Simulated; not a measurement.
Computed with DFT PBE, scalar-relativistic, plane waves, PAW. All cells share a 420 eV cutoff and Γ-centred k meshes spaced at most about 0.3 Å⁻¹ (about 0.25 or finer for metals, 2π included). No spin polarisation in the final relaxations.

These are static total energies at zero pressure.

Two relaxed structures of ZrO2:

A.

```xyz
3
Lattice="3.4993 0.0000 0.0000 0.0000 3.4993 0.0000 0.0000 0.0000 2.8091" Properties=species:S:1:pos:R:3 pbc="T T T"
Zr    1.7497    1.7497    1.4045
O     1.7497    0.0000    0.0000
O     0.0000    1.7497    0.0000
```

B.

```xyz
12
Lattice="5.3231 0.0000 0.0000 0.0000 5.0980 0.0000 0.0000 0.0000 5.1281" Properties=species:S:1:pos:R:3 pbc="T T T"
Zr    5.1606    1.1939    3.8473
Zr    0.1625    3.9040    1.2833
Zr    2.4990    3.9040    3.8473
Zr    2.8241    1.1939    1.2833
O     3.3823    2.2162    4.5908
O     1.9408    2.8817    2.0267
O     0.7208    2.8817    4.5908
O     4.6024    2.2162    2.0267
O     4.1185    4.9205    5.1206
O     1.2047    0.1775    2.5566
O     1.4569    0.1775    5.1206
O     3.8662    4.9205    2.5566
```

Question: Which would you expect to be lower, and how large is the difference?

Answer: B is lower, by 0.69 eV/atom. A has space group P4/mmm (No. 123), 11.5 Å³/atom and no gap on its mesh; B has space group Pca2_1 (No. 29), 11.6 Å³/atom and a gap of 3.86 eV. Counting O atoms around Zr (those within 1.25 times the shortest such distance or 1.15 times the sum of covalent radii), A has Zr 8 and B has Zr 7. Origin: A was invented; B is a cell as deposited in COD, relaxed.

Kohn–Sham gaps at this level usually fall short of measured ones. Cells relaxed within their symmetry can be saddle points.

Time and hardware: of two of the runs behind this (PBE cell relaxation; inputs of 3 to 12 atoms), the shorter took 28 s of wall time and the longer 92 s, on one thread of Intel Xeon Platinum 8488C (Sapphire Rapids). Launch command: `dft run input.yaml --threads 1 --pin off --max-ram 2560MiB --backend cpu --events-out ev --progress --plain --runs-dir out`. The hosts were shared with other jobs. The program was a development build.
